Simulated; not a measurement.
# SnS (Pnma): a series of runs

One crystal, SnS, is run at these levels: revPBE, RPBE; tasks: band structure.

All numbers are computed with an electronic-structure code; they aren't measurements. Logs are shortened: lines on timing, memory, paths and dates and some standing lists are left out, and cuts for length are marked.

**The experiment to reproduce.**

“Linear dichroism of the optical properties of SnS and SnSe van der Waals crystals”, 2024, arxiv:2409.17412 reports, for a bulk crystal of SnS at 20 K: band gap 1.16 eV (indirect).

The results are compared with them further down.

## (1) The structure

It takes space group Pnma (No. 62, orthorhombic). The conventional cell has a = 11.200 Å, b = 3.987 Å, c = 4.334 Å, α = 90.00°, β = 90.00°, γ = 90.00°. Around Sn (site symmetry m) lie 3 S at 2.63 to 2.67 Å. S (site symmetry m) is surrounded by 3 Sn at 2.63 to 2.67 Å.

## (2) Band structure, revPBE

The input, input.yaml:

```yaml
crystal:
  lattice:
    - [11.2, 0.0, 0.0]
    - [0.0, 3.987, 0.0]
    - [0.0, 0.0, 4.334]
  atoms:
    - { symbol: Sn, position: [0.8806, 0.75, 0.8802] }
    - { symbol: Sn, position: [0.6194, 0.25, 0.3802] }
    - { symbol: Sn, position: [0.3806, 0.75, 0.6198] }
    - { symbol: Sn, position: [0.1194, 0.25, 0.1198] }
    - { symbol: S, position: [0.1492, 0.75, 0.5207] }
    - { symbol: S, position: [0.3508, 0.25, 0.0207] }
    - { symbol: S, position: [0.6492, 0.75, 0.9793] }
    - { symbol: S, position: [0.8508, 0.25, 0.4793] }
hamiltonian:
  xc: revpbe
  pseudopotentials: { kind: paw }
kpoints:
  mp_grid: { grid: [3, 7, 6] }
  band_path:
    path:
      - [[0.0, 0.0, 0.0], [0.0, 0.5, 0.0], [0.0, 0.5, 0.5], [0.0, 0.0, 0.5], [0.0, 0.0, 0.0], [0.5, 0.0, 0.0], [0.5, 0.5, 0.0], [0.5, 0.5, 0.5], [0.5, 0.0, 0.5], [0.5, 0.0, 0.0]]
      - [[0.0, 0.0, 0.5], [0.5, 0.0, 0.5]]
      - [[0.5, 0.5, 0.0], [0.0, 0.5, 0.0]]
      - [[0.0, 0.5, 0.5], [0.5, 0.5, 0.5]]
    npoints: 10
scf:
  occupations: { method: fermi_dirac, width: 0.05 }
  n_extra_bands: 20
output:
  forces: true
  stress: true
  eigenvalues: true
  fatbands: false
  write_density: true
  write_potential: true
  elf: true
  volumetric_format: npy
```

Potentials or basis: built-in PAW.

The run is started by

```console
> dft run input.yaml --threads 4 --pin off --max-ram 11264MiB --backend cpu --events-out ev --progress --plain --runs-dir out
```

Output:

```text
Warning: RAYON_NUM_THREADS=4 ignored (pool sized by the plan → 4); use --threads N
scf.n_extra_bands = 20 over 40 filled bands (N_el = 80.0): the run solves 60 bands
Engine: dft, x86_64-unknown-linux-gnu
Pseudopotentials: kind: paw
Pseudopotential: Sn, paw, valence charge 14, recommended cutoff 420 eV (normal), Sn.paw
Pseudopotential: S, paw, valence charge 6, recommended cutoff 420 eV (normal), S.paw
Functional definition: revPBE
  parameter kappa = 1.245
  parameter beta = 0.06672455060314922
  exchange = pbe_x(kappa = kappa, mu = beta*pi^2/3)
  correlation = pbe_c(beta = beta)
Crystal: 8 atoms, lattice volume = 193.532 Å³
Basis set: ecut = 420 eV, 3783 PW (Γ), exchange–correlation on 150×54×60 points (8 copies of the dense FFT grid, shifted against one another)
Bands: 60, of which v1, the nominal top of the filled ones, is band 40 counted from 1 (39 counted from 0)
Symmetry: 8 space group operations
Space group: Pnma (ITA 62), of the structure as read, at distance tolerance 5.8e-5 Å
k-points: 32 of 126
Non-local potential: Sn, projectors of the file, l = 0: 2, l = 1: 2, l = 2: 2, l = 3: 2
Non-local potential: S, projectors of the file, l = 0: 2, l = 1: 2, l = 2: 2
PAW form: soft (Blöchl's): semilocal exchange-correlation on the pseudo side does not see the compensation charge
PAW frozen core: Sn, regenerated for the run's functional, and the local potential with it (the file was generated under x = pbe(κ = 0.804, μ = 0.2195149727645171), c = pbe(β = 0.06672455060314922))
PAW frozen core: S, regenerated for the run's functional, and the local potential with it (the file was generated under x = pbe(κ = 0.804, μ = 0.2195149727645171), c = pbe(β = 0.06672455060314922))
PAW one-centre angular grid: Sn, 590 points (default); XC on 64 Gauss nodes
PAW one-centre angular grid: S, 110 points (default); XC on 64 Gauss nodes
Initial density: superposition of atomic densities (neutral atoms: chi_scale 0, normalization atom), corrected by the library's trained network
Initial wavefunctions: pseudopotential atomic-orbital guess
Functional: x = revpbe(κ = 1.245, μ = 0.2195149727645171), c = pbe(β = 0.06672455060314922)
SCF iter   1: F=—  HF=-27742.869335 eV  |F-HF|=—  |Δ(HF+E_count)|=         —  Δρ=2.55e-3  dr2=9.98e-3  ethr=1.77e-3  ⟨swp⟩=6.8  Hψ=8710  notcnv=0  defer=202
preconditioner: auto → Resta (q_TF=auto, 2.355 Å⁻¹)  ε∞=2.6  [insulator: Δε(μ)=0.964 eV  Ē_g=18.785 eV  σ=0.050 eV  W_gap=1.00  n_scr=48 (ndim 8)  ℏωp=23.9 eV  f_vac=0.000  D(μ)=0.00/eV (n_scr^D=0)  ε∞_Penn≈2.6]
SCF iter   2: F=—  HF=-27742.866777 eV  |F-HF|=—  |Δ(HF+E_count)|=   2.56e-3  Δρ=1.02e-3  dr2=1.45e-3  ethr=1.25e-5  ⟨swp⟩=2.0  Hψ=3513  notcnv=0  defer=279
SCF iter   3: F=—  HF=-27742.867450 eV  |F-HF|=—  |Δ(HF+E_count)|=   6.74e-4  Δρ=4.92e-4  dr2=3.63e-4  ethr=1.81e-6  ⟨swp⟩=2.1  Hψ=2101  notcnv=0  defer=279
SCF iter   4: F=—  HF=-27742.867677 eV  |F-HF|=—  |Δ(HF+E_count)|=   2.27e-4  Δρ=6.96e-5  dr2=1.27e-5  ethr=4.54e-7  ⟨swp⟩=2.0  Hψ=2059  notcnv=0  defer=279
SCF iter   5: F=—  HF=-27742.867541 eV  |F-HF|=—  |Δ(HF+E_count)|=   1.36e-4  Δρ=2.08e-5  dr2=8.16e-7  ethr=1.59e-8  ⟨swp⟩=2.7  Hψ=2760  notcnv=0  defer=279
SCF iter   6: F=-27742.867541 eV  HF=-27742.867541 eV  |F-HF|=4.68e-8  |Δ(HF+E_count)|=   5.52e-7  Δρ=6.08e-6  dr2=8.48e-8  ethr=1.25e-10  ⟨swp⟩=18.6  Hψ=16219  notcnv=0
SCF 1 converged in 6 iterations: F = -27742.867541 eV  dr2 = 8.48e-8
NSCF: frozen V_eff on 124 k-points
SCF converged after 6 iterations
Free energy (F): -27742.867541 eV
Harris-Foulkes:  -27742.867541 eV  (|F-HF|=4.68e-8)
Internal energy: -27742.867537 eV  (E = F + TS)
E sigma→0 (E₀):  -27742.867539 eV
Entropy (-TS):   -0.000004 eV (-0.001 meV/atom)
Fermi energy:    8.835192 eV
--- Per-component energies (eV) ---
  E_band       = -399.479128
  E_kinetic    = 1168.345178
  E_local      = -4296.452696  (includes V_loc(G=0)·N_el)
  E_nonlocal   = -19.438327
  E_hartree    = 2452.761721
  E_xc         = -1923.627240
  E_vxc        = -733.738364  (∫ρ·V_xc dr)
  E_paw        = -18968.951539  (= ΣΔE_a)
  E_vpaw       = -1423.720710  (= ΣTr[D̂ρ^β])
  E_aug_tail   = 0.000005  (compensation charges beyond the density's cutoff)
  E_ewald      = -6155.470652
  E_core_change = -0.033987  (= ΣΔE_core)
  E_smearing   = -0.000004  (= −TS)
  E_closure    = -0.000000  (closes the sum)
  Σ components = -27742.867541   (vs F -27742.867541, Δ=0.00e0)
--- Forces (eV/Å), atoms counted from 1 ---
  atom   1  Sn     0.13771137     0.00000000     0.09049504
  atom   2  Sn    -0.13771137     0.00000000     0.09049504
  atom   3  Sn     0.13771137     0.00000000    -0.09049504
  atom   4  Sn    -0.13771137     0.00000000    -0.09049504
  atom   5  S     -0.11498182     0.00000000     0.08713423
  atom   6  S      0.11498182     0.00000000     0.08713423
  atom   7  S     -0.11498182     0.00000000    -0.08713423
  atom   8  S      0.11498182     0.00000000    -0.08713423
  max |Σ_I F_I| component: 2.78e-17 eV/Å
--- Stress (GPa, compression-positive) ---
        3.817113       0.000000       0.000000
        0.000000       3.612637       0.000000
        0.000000       0.000000       3.477930
  P = ⅓ Tr σ = 3.6359 GPa (36.359 kbar)
--- Band table (eV; the first three rows and the last of 32) ---
  k-point 0: bands = ["-12.9786", "-12.9627", "-12.9578", "-12.9512", "-12.9462", "-12.9411", "-12.9402", "-12.9355", "-12.9322", "-12.9317", "-12.9280", "-12.9168", "-12.9141", "-12.9082", "-12.8866", "-12.8866", "-12.8748", "-12.8734", "-12.8682", "-12.8562", "-5.4958", "-5.1753", "-4.2392", "-3.7484", "1.1433", "2.2287", "2.8196", "3.6955", "3.7223", "4.7262", "4.8242", "4.9118", "5.1808", "5.2143", "5.9330", "6.2206", "6.4376", "7.1815", "7.5627", "7.8314", "9.3428", "11.3321", "11.3815", "11.4451", "11.7482", "12.1171", "12.5312", "13.3239", "13.4353", "13.6807", "14.0285", "14.6625", "14.8081", "14.9373", "15.3006", "15.6426", "15.6672", "16.6932", "16.9391", "16.9488"]
  k-point 1: bands = ["-12.9765", "-12.9614", "-12.9583", "-12.9510", "-12.9478", "-12.9436", "-12.9407", "-12.9361", "-12.9292", "-12.9273", "-12.9272", "-12.9173", "-12.9129", "-12.9082", "-12.8879", "-12.8844", "-12.8757", "-12.8751", "-12.8673", "-12.8570", "-5.3673", "-5.0561", "-4.2295", "-3.7897", "0.7498", "1.9633", "2.4002", "3.0520", "3.5076", "4.9363", "4.9873", "5.3591", "5.4501", "5.8753", "6.0138", "6.4692", "6.6072", "7.2475", "7.7009", "7.8326", "9.5190", "10.5036", "11.4320", "11.4762", "11.4787", "11.6185", "12.6652", "12.8049", "12.8503", "13.5808", "13.9525", "14.0376", "14.4421", "15.0355", "15.2334", "15.5950", "15.7788", "16.5079", "16.8509", "17.3129"]
  k-point 2: bands = ["-12.9713", "-12.9604", "-12.9584", "-12.9517", "-12.9506", "-12.9484", "-12.9415", "-12.9385", "-12.9249", "-12.9211", "-12.9189", "-12.9189", "-12.9121", "-12.9084", "-12.8872", "-12.8817", "-12.8794", "-12.8772", "-12.8651", "-12.8592", "-5.0198", "-4.7324", "-4.2956", "-3.9634", "0.2698", "1.2083", "1.6059", "2.3392", "3.7920", "5.1911", "5.4221", "5.7403", "6.1198", "6.1730", "6.2791", "6.4490", "6.9478", "7.8208", "7.8285", "8.2722", "9.6009", "10.2105", "10.2719", "10.6327", "10.9492", "11.4261", "11.4392", "12.0742", "12.6712", "12.8484", "13.5881", "14.3178", "14.8795", "15.5097", "15.9100", "16.1636", "16.3540", "16.3825", "17.0364", "17.3636"]
  k-point 31: bands = ["-12.9760", "-12.9760", "-12.9710", "-12.9710", "-12.9393", "-12.9393", "-12.9337", "-12.9337", "-12.9228", "-12.9228", "-12.9177", "-12.9177", "-12.8995", "-12.8995", "-12.8922", "-12.8922", "-12.8682", "-12.8682", "-12.8619", "-12.8619", "-4.0298", "-4.0298", "-3.9568", "-3.9568", "1.4062", "1.4062", "1.7577", "1.7577", "3.4641", "3.4641", "3.8861", "3.8861", "4.4713", "4.4713", "4.9246", "4.9246", "6.3909", "6.3909", "6.8957", "6.8957", "10.8655", "10.8655", "11.4112", "11.4112", "12.8084", "12.8084", "12.9493", "12.9493", "14.6256", "14.6256", "14.8053", "14.8053", "15.0352", "15.0352", "16.0027", "16.0027", "17.8381", "17.8381", "18.5689", "18.5689"]
```

bands.tsv:

```text
[... 151 lines left out ...]
```

rho_z.tsv:

```text
# z_ang	rho[e/angstrom^3]
# format = dft-planar-average/11
# lattice	11.200000000	0.000000000	0.000000000
# lattice	0.000000000	3.987000000	0.000000000
# lattice	0.000000000	0.000000000	4.334000000
# sites	8
# site	50	9.862720000	2.990250000	3.814786800
# site	50	6.937280000	0.996750000	1.647786800
# site	50	4.262720000	2.990250000	2.686213200
# site	50	1.337280000	0.996750000	0.519213200
# site	16	1.671040000	2.990250000	2.256713800
# site	16	3.928960000	0.996750000	0.089713800
# site	16	7.271040000	2.990250000	4.244286200
# site	16	9.528960000	0.996750000	2.077286200
0.000000	4.084681e-1
0.144467	4.255217e-1
0.288933	4.625667e-1
0.433400	4.864955e-1
0.577867	4.694980e-1
0.722333	4.119886e-1
[... 22 lines left out ...]
4.045067	4.625667e-1
4.189533	4.255217e-1
```

Wall time 18 s (4 threads of Intel Xeon at 2.70GHz, shared host); peak memory 1.1 GiB.

What came out:

- Free energy: -27742.8675 eV
- Pressure: 3.6 GPa
- Largest force: 0.165 eV/Å
- Band gap on the k mesh: 0.97 eV, indirect (least direct gap 1.05 eV)
- Band gap along the path: 0.83 eV, indirect (least direct gap 0.96 eV)

Forces on the atoms (eV/Å):
```
Sn   0.138  0.000  0.090
Sn  -0.138  0.000  0.090
Sn   0.138  0.000 -0.090
Sn  -0.138  0.000 -0.090
S   -0.115  0.000  0.087
S    0.115  0.000  0.087
S   -0.115  0.000 -0.087
S    0.115  0.000 -0.087
```

Stress tensor (GPa, compression positive):
```
3.82 0.00 0.00
0.00 3.61 0.00
0.00 0.00 3.48
```

Levels at the corners of the path, in eV from the valence-band top:
```tsv
point	band 36	band 37	band 38	band 39	band 40	band 41	band 42	band 43	band 44	band 45
Γ	-2.18	-1.97	-1.22	-0.84	-0.57	0.94	2.93	2.98	3.04	3.34
X	-2.12	-1.05	-1.05	-0.97	-0.97	1.27	1.27	1.67	1.67	2.17
S	-3.41	-2.44	-2.44	-1.50	-1.50	2.80	2.80	2.97	2.97	4.54
Y	-1.85	-1.00	-1.00	-0.10	-0.10	1.51	1.51	1.99	1.99	2.18
Γ	-2.18	-1.97	-1.22	-0.84	-0.57	0.94	2.93	2.98	3.04	3.34
Z	-2.32	-2.18	-2.18	-0.66	-0.66	2.65	2.65	2.71	2.71	4.05
U	-2.45	-1.12	-1.12	-1.12	-1.12	1.64	1.64	1.64	1.64	2.59
R	-3.93	-1.70	-1.70	-1.70	-1.70	2.64	2.64	2.64	2.64	4.51
T	-2.23	-0.81	-0.81	-0.07	-0.07	1.46	1.46	1.95	1.95	2.22
Z	-2.32	-2.18	-2.18	-0.66	-0.66	2.65	2.65	2.71	2.71	4.05
Y	-1.85	-1.00	-1.00	-0.10	-0.10	1.51	1.51	1.99	1.99	2.18
T	-2.23	-0.81	-0.81	-0.07	-0.07	1.46	1.46	1.95	1.95	2.22
U	-2.45	-1.12	-1.12	-1.12	-1.12	1.64	1.64	1.64	1.64	2.59
X	-2.12	-1.05	-1.05	-0.97	-0.97	1.27	1.27	1.67	1.67	2.17
S	-3.41	-2.44	-2.44	-1.50	-1.50	2.80	2.80	2.97	2.97	4.54
R	-3.93	-1.70	-1.70	-1.70	-1.70	2.64	2.64	2.64	2.64	4.51
```

Caveat: the k mesh misses the band edges, so the gap on the mesh is wider than the one along the path; spin-orbit coupling is left out, which moves the levels of the heavy elements; the PAW data sets come from PBE, with cores solved anew for the run's functional, which leaves a small shift of forces and pressure.

## (3) Band structure, RPBE

Edit input.yaml of step 2 so:

```diff
@@ -15,3 +15,3 @@
 hamiltonian:
-  xc: revpbe
+  xc: rpbe
   pseudopotentials: { kind: paw }
```

Potentials or basis: built-in PAW.

The run is started by

```console
> dft run input.yaml --threads 4 --pin off --max-ram 11264MiB --backend cpu --events-out ev --progress --plain --runs-dir out
```

Run time: 22 s. Hardware: 4 threads of Intel Xeon at 2.70GHz, shared host; peak memory 1.1 GiB.

Results (log left out):

```
Free energy             : -27756.6164 eV
Pressure                : 4.2 GPa
Largest force           : 0.178 eV/Å
Band gap on the k mesh  : 0.98 eV, indirect (least direct gap 1.06 eV)
Band gap along the path : 0.83 eV, indirect (least direct gap 0.98 eV)
```

Forces on the atoms (eV/Å):
```
Sn   0.149  0.000  0.098
Sn  -0.149  0.000  0.098
Sn   0.149  0.000 -0.098
Sn  -0.149  0.000 -0.098
S   -0.119  0.000  0.093
S    0.119  0.000  0.093
S   -0.119  0.000 -0.093
S    0.119  0.000 -0.093
```

Stress tensor (GPa, compression positive):
```
4.33 0.00 0.00
0.00 4.13 0.00
0.00 0.00 4.00
```

Levels at the corners of the path, in eV from the valence-band top:
| point | band 38 | band 39 | band 40 | band 41 | band 42 | band 43 |
| --- | --- | --- | --- | --- | --- | --- |
| Γ | -1.23 | -0.85 | -0.58 | 0.95 | 2.94 | 2.99 |
| X | -1.05 | -0.97 | -0.97 | 1.28 | 1.28 | 1.68 |
| S | -2.44 | -1.51 | -1.51 | 2.80 | 2.80 | 2.97 |
| Y | -1.00 | -0.10 | -0.10 | 1.52 | 1.52 | 2.00 |
| Γ | -1.23 | -0.85 | -0.58 | 0.95 | 2.94 | 2.99 |
| Z | -2.19 | -0.67 | -0.67 | 2.65 | 2.65 | 2.72 |
| U | -1.12 | -1.12 | -1.12 | 1.65 | 1.65 | 1.65 |
| R | -1.70 | -1.70 | -1.70 | 2.64 | 2.64 | 2.64 |
| T | -0.81 | -0.07 | -0.07 | 1.47 | 1.47 | 1.96 |
| Z | -2.19 | -0.67 | -0.67 | 2.65 | 2.65 | 2.72 |
| Y | -1.00 | -0.10 | -0.10 | 1.52 | 1.52 | 2.00 |
| T | -0.81 | -0.07 | -0.07 | 1.47 | 1.47 | 1.96 |
| U | -1.12 | -1.12 | -1.12 | 1.65 | 1.65 | 1.65 |
| X | -1.05 | -0.97 | -0.97 | 1.28 | 1.28 | 1.68 |
| S | -2.44 | -1.51 | -1.51 | 2.80 | 2.80 | 2.97 |
| R | -1.70 | -1.70 | -1.70 | 2.64 | 2.64 | 2.64 |

Caveat: the k mesh misses the band edges, so the gap on the mesh is wider than the one along the path; spin-orbit coupling is left out, which moves the levels of the heavy elements; the PAW data sets come from PBE, with cores solved anew for the run's functional, which leaves a small shift of forces and pressure.

## (4) Comparison with measurements

Step 2. Against the measured gap of SnS, 1.16 eV (indirect; 20 K; “Linear dichroism of the optical properties of SnS and SnSe van der Waals crystals”, 2024, arxiv:2409.17412), the calculated 0.83 eV is off by -0.33 eV. 2 values of this kind are on record (1.09 to 1.16 eV); this one was drawn at random. Spin-orbit coupling on Sn is left out. The value is that of revPBE, without temperature or zero-point motion. Semilocal functionals fall short of measured gaps as a rule.

Step 3. Measured gap of SnS: 1.16 eV (indirect; 20 K; “Linear dichroism of the optical properties of SnS and SnSe van der Waals crystals”, 2024, arxiv:2409.17412). This calculation gives 0.83 eV (-0.33 eV). 2 values of this kind are on record (1.09 to 1.16 eV); this one was drawn at random. Spin-orbit coupling on Sn is left out. The value is that of RPBE, without temperature or zero-point motion. Semilocal functionals fall short of measured gaps as a rule.
